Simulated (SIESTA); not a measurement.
Runs of SIESTA 5.4.2 on AlAs. The structure is cubic, space group F-43m (No. 216). Conventional cell: a = 5.661 Å, b = 5.661 Å, c = 5.661 Å, α = 90.00°, β = 90.00°, γ = 90.00°. As (site symmetry -43m) has 4 Al at 2.45 Å as nearest neighbours. Al (site symmetry -43m) has 4 As at 2.45 Å as nearest neighbours. 

```tsv
potentials or basis	gap on the mesh (eV)	pressure (GPa)
SPMS 1.0 (PBE files) or PseudoDojo by element, DZP (energy shift 0.003 Ry; two zetas on semicore shells)	1.60	(c)
SG15 1.2 with PseudoDojo 0.4 standard (PBE files), DZP (energy shift 0.003 Ry; two zetas on semicore shells)	1.44	(b)
unnamed code (PBE files), DZP (energy shift 0.003 Ry; two zetas on semicore shells)	1.58	3.4
PseudoDojo 0.5 standard (PBE files), DZP (energy shift 0.003 Ry; two zetas on semicore shells)	1.57	3.4
PseudoDojo 0.4 stringent (PBE files), DZP (energy shift 0.003 Ry; two zetas on semicore shells)	(a)	2.6
```

Alike in all rows: task single point; level PBE; no spin polarisation; cell as given; k mesh 5 × 5 × 5; smearing fermi-dirac 0.05 eV; grid cutoff 500 Ry; energy shift 0.003 Ry.

Estimate the missing entries.

(a) 1.81; (b) 3.6; (c) 3.5.

Caveats: an odd mesh through Γ misses points on the zone boundary, where band edges often lie; the basis of atomic orbitals isn't converged, which shifts pressures, moduli and gaps; short orbitals over semicore shells can move pressures by several GPa (some runs); the valence orbitals were made in a potential fitted to the semicore shell under them, which widens gaps by tenths of an eV or more (some runs).

A k mesh can miss the band edges, and the runs leave out spin-orbit coupling on As.

The runs don't all hold the same shells in valence.

Time and hardware: 5 timed runs behind this (PBE single point; inputs of 8 atoms) needed 1.9 to 2.8 min of wall time each (median 2.2 min), on one thread of Arm Neoverse V2. The hosts were shared with other jobs, which can slow a run.
